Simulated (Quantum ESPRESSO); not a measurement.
# WO3 in Quantum ESPRESSO: the effect of functional

WO3:

```
CELL_PARAMETERS angstrom
3.80620 0.00000 0.00000
0.00000 3.80620 0.00000
0.00000 0.00000 3.80620
ATOMIC_POSITIONS crystal
W 0.00000 0.00000 0.00000
O 0.50000 0.00000 0.00000
O 0.00000 0.50000 0.00000
O 0.00000 0.00000 0.50000
```

The cell comes from a database or a generator and needn't be the stable form of this composition.

Alike in all runs:

* Program: Quantum ESPRESSO 7.5
* Task: dielectric tensor
* Cutoff: 762 eV
* Density cutoff: 6095 eV
* k mesh: 6 × 6 × 6, shifted
* Occupations: fermi-dirac, width 0.05 eV
* Spin: no spin polarisation

```tsv
functional	potentials or basis	pressure (GPa)	dielectric constant (mean)
LDA	GBRV 1.5 LDA	-3.8	8.84
PBEsol	GBRV 1.5 PBEsol	?	?
WC	GBRV 1.5 PBE	1.9	8.68
BLYP	GBRV 1.5 PBE	11.0	8.34
AM05	GBRV 1.5 PBE	1.5	8.77
```

Problem. What does the run with functional PBEsol give?

Solution. Pressure 0.5 GPa; dielectric constant 8.70 mean.

Caveats: the potentials were made for another functional, which shifts forces and pressure (some runs); the cell is more than 3 GPa from zero pressure, which shifts response properties (some runs).

Cost: 5 timed runs behind this (inputs of 4 atoms) took 3.4 to 3.9 min of wall time each (median 3.6 min), on one thread of Arm Neoverse V2. The hosts were shared with other jobs.
